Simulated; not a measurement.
# CaGe2 (P6_3mc): equation of state

How stiff is CaGe2 in PBE, and what volume does it want? The cell is scaled to several volumes.

Program: an electronic-structure code. These are calculated values, not measurements. Logs are shortened: lines on timing, memory, paths and dates and some standing lists are left out, and cuts for length are marked.

## Step 1: Starting point

It takes space group P6_3mc (No. 186, hexagonal). Conventional cell: a = 4.005 Å, b = 4.005 Å, c = 10.163 Å, α = 90.00°, β = 90.00°, γ = 120.00°. Around Ge (site symmetry 3m) lie 3 Ge at 2.54 Å. Ge (site symmetry 3m) is surrounded by 3 Ge at 2.54 Å. Ca (site symmetry 3m) is surrounded by 7 Ge at 3.00 to 3.17 Å.

The cell comes from a database or a generator and needn't be the stable form of this composition.

## Step 2: Single point, PBE, 22.11 Å³/atom (volume scaled by 0.94)

The input, input.yaml:

```yaml
crystal:
  lattice:
    - [3.9228871744, 0.0, 0.0]
    - [-1.9614435873, 3.3973199492, 0.0]
    - [0.0, 0.0, 9.955394649]
  atoms:
    - { symbol: Ge, position: [0.0, 0.0, 0.5002118] }
    - { symbol: Ge, position: [0.0, 0.0, 0.0002118] }
    - { symbol: Ge, position: [0.6666666667, 0.3333333333, 0.10454111] }
    - { symbol: Ge, position: [0.3333333333, 0.6666666667, 0.60454111] }
    - { symbol: Ca, position: [0.6666666667, 0.3333333333, 0.79225609] }
    - { symbol: Ca, position: [0.3333333333, 0.6666666667, 0.29225609] }
hamiltonian:
  xc: pbe
  pseudopotentials: { kind: paw }
kpoints:
  mp_grid: { grid: [8, 8, 3] }
scf:
  occupations: { method: fermi_dirac, width: 0.05 }
output:
  forces: true
  stress: true
  eigenvalues: true
  write_density: true
  write_potential: true
  elf: true
  volumetric_format: npy
```

Potentials or basis: built-in PAW.

On the command line:

```
$ dft run input.yaml --threads 2 --pin off --max-ram 5120MiB --backend cpu --events-out ev --progress --plain --runs-dir out
```

Standard output:

```text
Warning: RAYON_NUM_THREADS=2 ignored (pool sized by the plan → 2); use --threads N
Engine: dft, aarch64-unknown-linux-gnu
Pseudopotentials: kind: paw
Pseudopotential: Ge, paw, valence charge 14, recommended cutoff 420 eV (normal), Ge.paw
Pseudopotential: Ca, paw, valence charge 10, recommended cutoff 420 eV (normal), Ca.paw
Functional definition: PBE
  parameter kappa = 0.804
  parameter beta = 0.06672455060314922
  exchange = pbe_x(kappa = kappa, mu = beta*pi^2/3)
  correlation = pbe_c(beta = beta)
Crystal: 6 atoms, lattice volume = 132.679 Å³
Basis set: ecut = 420 eV, 2613 PW (Γ), exchange–correlation on 54×54×144 points (8 copies of the dense FFT grid, shifted against one another)
Bands: 46, of which v1, the nominal top of the filled ones, is band 38 counted from 1 (37 counted from 0)
Symmetry: 12 space group operations
Space group: P63mc (ITA 186), of the structure as read, at distance tolerance 5.1e-5 Å
k-points: 20 of 192 (time reversal used)
Non-local potential: Ge, projectors of the file, l = 0: 2, l = 1: 2, l = 2: 3, l = 3: 1
Non-local potential: Ca, projectors of the file, l = 0: 3, l = 1: 2, l = 2: 2
PAW form: soft (Blöchl's): semilocal exchange-correlation on the pseudo side does not see the compensation charge
PAW one-centre angular grid: Ge, 590 points (default); XC on 64 Gauss nodes
PAW one-centre angular grid: Ca, 110 points (default); XC on 64 Gauss nodes
Initial density: superposition of atomic densities (neutral atoms: chi_scale 0, normalization atom), corrected by the library's trained network
Initial wavefunctions: pseudopotential atomic-orbital guess
Functional: x = pbe(κ = 0.804, μ = 0.2195149727645171), c = pbe(β = 0.06672455060314922)
SCF iter   1: F=—  HF=-20816.383644 eV  |F-HF|=—  |Δ(HF+E_count)|=         —  Δρ=2.35e-3  dr2=8.25e-3  ethr=1.77e-3  ⟨swp⟩=9.3  Hψ=4001  notcnv=0
preconditioner: auto → Kerker (q_TF=auto, 2.486 Å⁻¹)  [metal: Δε(μ)=0.029 eV  Ē_g=21.022 eV  σ=0.050 eV  W_gap=0.14  n_scr=36 (ndim 8)  ℏωp=27.4 eV  f_vac=0.000  D(μ)=0.82/eV (n_scr^D=2)]
SCF iter   2: F=—  HF=-20816.383807 eV  |F-HF|=—  |Δ(HF+E_count)|=   1.63e-4  Δρ=1.56e-3  dr2=4.87e-3  ethr=1.09e-5  ⟨swp⟩=2.0  Hψ=1259  notcnv=0
SCF iter   3: F=—  HF=-20816.383173 eV  |F-HF|=—  |Δ(HF+E_count)|=   6.34e-4  Δρ=2.39e-4  dr2=1.33e-4  ethr=6.41e-6  ⟨swp⟩=2.0  Hψ=1095  notcnv=0  defer=1
SCF iter   4: F=—  HF=-20816.383157 eV  |F-HF|=—  |Δ(HF+E_count)|=   1.56e-5  Δρ=1.29e-4  dr2=4.22e-5  ethr=1.76e-7  ⟨swp⟩=2.0  Hψ=1615  notcnv=0  defer=1
SCF iter   5: F=—  HF=-20816.383063 eV  |F-HF|=—  |Δ(HF+E_count)|=   9.46e-5  Δρ=7.02e-5  dr2=1.42e-5  ethr=5.55e-8  ⟨swp⟩=2.0  Hψ=1613  notcnv=0  defer=1
SCF iter   6: F=—  HF=-20816.383060 eV  |F-HF|=—  |Δ(HF+E_count)|=   2.98e-6  Δρ=2.95e-5  dr2=2.86e-6  ethr=1.87e-8  ⟨swp⟩=2.0  Hψ=1614  notcnv=0  defer=1
SCF iter   7: F=—  HF=-20816.383060 eV  |F-HF|=—  |Δ(HF+E_count)|=   9.73e-8  Δρ=9.17e-6  dr2=1.95e-7  ethr=3.76e-9  ⟨swp⟩=2.0  Hψ=1069  notcnv=0  defer=1
SCF iter   8: F=-20816.383060 eV  HF=-20816.383060 eV  |F-HF|=4.52e-9  |Δ(HF+E_count)|=   8.03e-8  Δρ=2.41e-6  dr2=1.01e-8  ethr=1.32e-10  ⟨swp⟩=11.6  Hψ=5843  notcnv=0
SCF 1 converged in 8 iterations: F = -20816.383060 eV  dr2 = 1.01e-8
SCF converged after 8 iterations
Free energy (F): -20816.383060 eV
Harris-Foulkes:  -20816.383060 eV  (|F-HF|=4.52e-9)
Internal energy: -20816.376663 eV  (E = F + TS)
E sigma→0 (E₀):  -20816.379862 eV
Entropy (-TS):   -0.006397 eV (-1.066 meV/atom)
Fermi energy:    10.000527 eV
--- Per-component energies (eV) ---
  E_band       = -773.712613
  E_kinetic    = 1009.190278
  E_local      = -11218.207873  (includes V_loc(G=0)·N_el)
  E_nonlocal   = 1799.776605
  E_hartree    = 4809.667880
  E_xc         = -581.077418
  E_vxc        = -606.602348  (∫ρ·V_xc dr)
  E_paw        = -9794.071809  (= ΣΔE_a)
  E_vpaw       = -1377.206352  (= ΣTr[D̂ρ^β])
  E_aug_tail   = 0.001250  (compensation charges beyond the density's cutoff)
  E_ewald      = -6841.655576
  E_smearing   = -0.006397  (= −TS)
  E_closure    = -0.000000  (closes the sum)
  Σ components = -20816.383060   (vs F -20816.383060, Δ=0.00e0)
--- Forces (eV/Å), atoms counted from 1 ---
  atom   1  Ge     0.00000000    -0.00000000    -0.30458221
  atom   2  Ge    -0.00000000     0.00000000    -0.30458221
  atom   3  Ge     0.00000000    -0.00000000     0.30014696
  atom   4  Ge    -0.00000000     0.00000000     0.30014696
  atom   5  Ca     0.00000000    -0.00000000     0.00443050
  atom   6  Ca    -0.00000000     0.00000000     0.00443050
  max |Σ_I F_I| component: 9.50e-6 eV/Å
--- Stress (GPa, compression-positive) ---
        5.703046       0.000000      -0.000000
       -0.000000       5.703046      -0.000000
       -0.000000      -0.000000       4.768624
  P = ⅓ Tr σ = 5.3916 GPa (53.916 kbar)
--- Band table (eV; the first three rows and the last of 20) ---
  k-point 0: bands = ["-31.4532", "-31.4530", "-14.9773", "-14.9773", "-14.9768", "-14.9768", "-14.9051", "-14.9051", "-14.9041", "-14.9041", "-14.8392", "-14.8388", "-14.7205", "-14.7189", "-14.7125", "-14.7125", "-14.7118", "-14.7118", "-14.6715", "-14.6715", "-14.6712", "-14.6712", "-12.5862", "-12.5637", "-12.4349", "-12.4349", "-12.4337", "-12.4337", "-2.4175", "-2.0676", "3.1360", "4.8404", "7.4034", "8.6865", "8.6865", "9.1513", "9.1513", "10.3886", "10.6707", "11.0757", "11.0757", "11.3766", "11.5427", "11.9902", "11.9902", "13.1118"]
  k-point 1: bands = ["-31.4531", "-31.4530", "-14.9772", "-14.9772", "-14.9770", "-14.9770", "-14.9049", "-14.9049", "-14.9043", "-14.9043", "-14.8391", "-14.8389", "-14.7201", "-14.7193", "-14.7123", "-14.7123", "-14.7120", "-14.7120", "-14.6714", "-14.6714", "-14.6712", "-14.6712", "-12.5806", "-12.5693", "-12.4346", "-12.4346", "-12.4340", "-12.4340", "-2.3370", "-2.1628", "3.4638", "4.2614", "8.2074", "8.7762", "8.7762", "9.0001", "9.0001", "9.6879", "10.5906", "10.6356", "11.4210", "11.4210", "11.9577", "11.9577", "12.7388", "12.7388"]
  k-point 2: bands = ["-31.4517", "-31.4515", "-14.9789", "-14.9780", "-14.9737", "-14.9727", "-14.9013", "-14.9008", "-14.8973", "-14.8965", "-14.8393", "-14.8388", "-14.7324", "-14.7317", "-14.7165", "-14.7162", "-14.7073", "-14.7071", "-14.6730", "-14.6719", "-14.6715", "-14.6707", "-12.5800", "-12.5589", "-12.4545", "-12.4529", "-12.4394", "-12.4376", "-2.2260", "-1.8991", "3.2786", "4.6765", "7.3951", "7.4696", "7.7593", "8.3754", "8.6934", "10.0648", "11.0235", "11.3152", "11.3649", "11.6513", "12.2450", "12.6567", "12.6699", "12.7521"]
  k-point 19: bands = ["-31.4421", "-31.4421", "-14.9906", "-14.9904", "-14.9021", "-14.9019", "-14.8765", "-14.8758", "-14.8729", "-14.8719", "-14.8555", "-14.8553", "-14.7796", "-14.7795", "-14.7418", "-14.7414", "-14.7062", "-14.7045", "-14.6858", "-14.6853", "-14.6718", "-14.6716", "-12.5421", "-12.5412", "-12.5329", "-12.5311", "-12.5048", "-12.5029", "0.4841", "0.4961", "1.3321", "1.3459", "5.2781", "5.3046", "6.9812", "7.1148", "7.6359", "7.6462", "10.6458", "10.6572", "11.7175", "12.2921", "13.0679", "13.1423", "13.6026", "13.6278"]
```

Wall time 6.3 s (2 threads of Arm Neoverse V2, shared host); peak memory 0.41 GiB.

What came out:

| Item | Value |
| --- | --- |
| Free energy | -20816.3831 eV |
| Pressure | 5.4 GPa |
| Largest force | 0.305 eV/Å |
| Band gap on the k mesh | none (metal or under the smearing width) |

## Step 3: Single point, PBE, 22.58 Å³/atom (volume scaled by 0.96)

input.yaml, as its differences from that of step 2:

```diff
@@ -2,5 +2,5 @@
   lattice:
-    - [3.9228871744, 0.0, 0.0]
-    - [-1.9614435873, 3.3973199492, 0.0]
-    - [0.0, 0.0, 9.955394649]
+    - [3.9505140507, 0.0, 0.0]
+    - [-1.9752570254, 3.4212455259, 0.0]
+    - [0.0, 0.0, 10.025505372]
   atoms:
@@ -23,5 +23 @@
   eigenvalues: true
-  write_density: true
-  write_potential: true
-  elf: true
-  volumetric_format: npy
```

Potentials or basis: built-in PAW.

On the command line:

```
$ dft run input.yaml --threads 2 --pin off --max-ram 5120MiB --backend cpu --events-out ev --progress --plain --runs-dir out
```

It took 4.7 s on 2 threads of Arm Neoverse V2, shared host; peak memory 0.39 GiB.

It converged, with:

```yaml
Free_energy: -20816.4647 eV
Pressure: 3.9 GPa
Largest_force: 0.253 eV/Å
Band_gap_on_the_k_mesh: none (metal or under the smearing width)
```

## Step 4: Single point, PBE, 23.05 Å³/atom (volume scaled by 0.98)

input.yaml, as its differences from that of step 3:

```diff
@@ -2,5 +2,5 @@
   lattice:
-    - [3.9505140507, 0.0, 0.0]
-    - [-1.9752570254, 3.4212455259, 0.0]
-    - [0.0, 0.0, 10.025505372]
+    - [3.9777598361, 0.0, 0.0]
+    - [-1.9888799181, 3.4448410683, 0.0]
+    - [0.0, 0.0, 10.0946489733]
   atoms:
```

On the command line:

```
$ dft run input.yaml --threads 2 --pin off --max-ram 5120MiB --backend cpu --events-out ev --progress --plain --runs-dir out
```

Run time: 4.8 s. Hardware: 2 threads of Arm Neoverse V2, shared host; peak memory 0.4 GiB.

The run converged. Its results:

```
Free energy            : -20816.5215 eV
Pressure               : 2.6 GPa
Largest force          : 0.205 eV/Å
Band gap on the k mesh : none (metal or under the smearing width)
```

## Step 5: Single point, PBE, 23.52 Å³/atom

input.yaml, as its differences from that of step 4:

```diff
@@ -2,5 +2,5 @@
   lattice:
-    - [3.9777598361, 0.0, 0.0]
-    - [-1.9888799181, 3.4448410683, 0.0]
-    - [0.0, 0.0, 10.0946489733]
+    - [4.0046374071, 0.0, 0.0]
+    - [-2.0023187036, 3.4681177275, 0.0]
+    - [0.0, 0.0, 10.16285813]
   atoms:
```

On the command line:

```
$ dft run input.yaml --threads 2 --pin off --max-ram 5120MiB --backend cpu --events-out ev --progress --plain --runs-dir out
```

Run time: 4.6 s. Hardware: 2 threads of Arm Neoverse V2, shared host; peak memory 0.4 GiB.

Results (log left out):

| Item | Value |
| --- | --- |
| Free energy | -20816.5558 eV |
| Pressure | 1.4 GPa |
| Largest force | 0.157 eV/Å |
| Band gap on the k mesh | none (metal or under the smearing width) |

## Step 6: Single point, PBE, 24.00 Å³/atom (volume scaled by 1.02)

input.yaml, as its differences from that of step 5:

```diff
@@ -2,5 +2,5 @@
   lattice:
-    - [4.0046374071, 0.0, 0.0]
-    - [-2.0023187036, 3.4681177275, 0.0]
-    - [0.0, 0.0, 10.16285813]
+    - [4.0311589575, 0.0, 0.0]
+    - [-2.0155794788, 3.4910860639, 0.0]
+    - [0.0, 0.0, 10.2301637877]
   atoms:
```

Potentials or basis: built-in PAW.

On the command line:

```
$ dft run input.yaml --threads 2 --pin off --max-ram 5120MiB --backend cpu --events-out ev --progress --plain --runs-dir out
```

Wall time 4.9 s (2 threads of Arm Neoverse V2, shared host); peak memory 0.4 GiB.

Results (log left out):

| Property | Result |
| --- | --- |
| Free energy | -20816.5703 eV |
| Pressure | 0.3 GPa |
| Largest force | 0.108 eV/Å |
| Band gap on the k mesh | none (metal or under the smearing width) |

## Step 7: Single point, PBE, 24.47 Å³/atom (volume scaled by 1.04)

input.yaml, as its differences from that of step 6:

```diff
@@ -2,5 +2,5 @@
   lattice:
-    - [4.0311589575, 0.0, 0.0]
-    - [-2.0155794788, 3.4910860639, 0.0]
-    - [0.0, 0.0, 10.2301637877]
+    - [4.0573360479, 0.0, 0.0]
+    - [-2.028668024, 3.5137560892, 0.0]
+    - [0.0, 0.0, 10.2965952841]
   atoms:
```

On the command line:

```
$ dft run input.yaml --threads 2 --pin off --max-ram 5120MiB --backend cpu --events-out ev --progress --plain --runs-dir out
```

Wall time 4.7 s (2 threads of Arm Neoverse V2, shared host); peak memory 0.41 GiB.

It converged, with:

```yaml
Free_energy: -20816.5668 eV
Pressure: -0.7 GPa
Largest_force: 0.064 eV/Å
Band_gap_on_the_k_mesh: none (metal or under the smearing width)
```

## Step 8: Single point, PBE, 24.94 Å³/atom (volume scaled by 1.06)

input.yaml, as its differences from that of step 7:

```diff
@@ -2,5 +2,5 @@
   lattice:
-    - [4.0573360479, 0.0, 0.0]
-    - [-2.028668024, 3.5137560892, 0.0]
-    - [0.0, 0.0, 10.2965952841]
+    - [4.0831796494, 0.0, 0.0]
+    - [-2.0415898248, 3.5361373046, 0.0]
+    - [0.0, 0.0, 10.3621804618]
   atoms:
```

On the command line:

```
$ dft run input.yaml --threads 2 --pin off --max-ram 5120MiB --backend cpu --events-out ev --progress --plain --runs-dir out
```

Wall time 4.8 s (2 threads of Arm Neoverse V2, shared host); peak memory 0.41 GiB.

It converged, with:

* Free energy: -20816.5468 eV
* Pressure: -1.6 GPa
* Largest force: 0.023 eV/Å
* Band gap on the k mesh: none (metal or under the smearing width)

## Step 9: Equation of state, PBE

Potentials or basis: built-in PAW.

No new run: the results of the series are fitted here.

What came out:

```yaml
Equilibrium_volume: 24.13 Å³/atom
Bulk_modulus_at_fixed_shape_and_positions: 51 GPa
Pressure_derivative_of_the_bulk_modulus: 4.4
```

Energy against volume, from the lowest point:
```
volume (Å³/atom)  energy (meV/atom)
          22.113              31.21
          22.584              17.60
          23.054               8.14
          23.525               2.41
          23.995               0.00
          24.466               0.59
          24.936               3.92
```

Caveat: the cell was scaled at fixed shape and fractional positions, which overstates the stiffness of a crystal with free parameters, most of all of layers and chains.
